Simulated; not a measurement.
Task: a phonon calculation by finite displacements of LiTiTe2, space group P-3m1, with the Python package of the program (0.2.0). Give the script and its output. Level of theory: LDA, PAW, cutoff 490 eV, 8×8×4 k-points, Fermi-Dirac smearing of 0.1 eV.

The script reads `POSCAR_litite2`:
```text
LiTiTe2
1.0
   4.00214553    0.00000000    0.00000000
  -2.00107277    3.46595970    0.00000000
   0.00000000    0.00000000    6.87854798
Li Ti Te
1 1 2
Direct
   0.00000000    0.00000000    0.50000000
   0.00000000    0.00000000    0.00000000
   0.33333333    0.66666667    0.23863635
   0.66666667    0.33333333    0.76136365
```

The script, `run_phonons.py`:
```python
'''Phonons of LiTiTe2 by finite displacements.'''

from pathlib import Path

import dft as az
from ase.io import read
import numpy as np

atoms = read('POSCAR_litite2', format='vasp')
system = az.Crystal.from_ase(atoms)

# the cell itself: zone-centre modes alone
model = (
    system.calculation()
    .basis(18 * az.Ha)
    .functional('lda')
    .occupations('fermi_dirac')
    .kpoints(8, 8, 4)  # sampling of the Brillouin zone
    .phonons('fd', supercell=1)
)
result = model.run(runs_dir='runs')
folder = Path(result.output_folder) / 'results'
ph = result.phonons

for mode, w in enumerate(ph.gamma_omega_inv_cm, start=1):
    print(f'Gamma mode {mode:2d}: {w:8.1f} 1/cm  {w / 33.35641:7.3f} THz')
print(f'{ph.n_members} displaced supercells, sum-rule residual {ph.asr_residual_pre_ev_ang2:.1e} eV/A^2')
optical = np.sort(ph.gamma_omega_inv_cm)
print('imaginary modes at Gamma:', int((optical < -10).sum()), '- highest mode', round(float(optical[-1]), 1), '1/cm')
```

```console
$ python run_phonons.py
Gamma mode  1:      0.0 1/cm    0.000 THz
Gamma mode  2:      0.0 1/cm    0.000 THz
Gamma mode  3:      0.0 1/cm    0.000 THz
Gamma mode  4:     96.5 1/cm    2.893 THz
Gamma mode  5:     96.5 1/cm    2.893 THz
Gamma mode  6:    127.4 1/cm    3.819 THz
Gamma mode  7:    148.5 1/cm    4.453 THz
Gamma mode  8:    148.5 1/cm    4.453 THz
Gamma mode  9:    195.2 1/cm    5.851 THz
Gamma mode 10:    195.2 1/cm    5.851 THz
Gamma mode 11:    215.6 1/cm    6.464 THz
Gamma mode 12:    258.0 1/cm    7.734 THz
4 displaced supercells, sum-rule residual 4.1e-04 eV/A^2
imaginary modes at Gamma: 0 - highest mode 258.0 1/cm
```

Notes:
- The cell isn't relaxed first, so the values belong to this volume.
- The mesh is modest for a metal, so energies can be off by several to tens of meV an atom and pressures by half a GPa or more; differences at equal mesh fare better.
- The structure comes from a database of computed cells and needn't be a stable or known phase.
- The structure is taken as given and the supercell is small; imaginary modes can come from an unrelaxed or unstable start. Phonons of metals also depend on mesh and smearing.
- Run time: 110 s on 1 thread of Arm Neoverse V1 (shared host), peak memory 0.64 GiB.
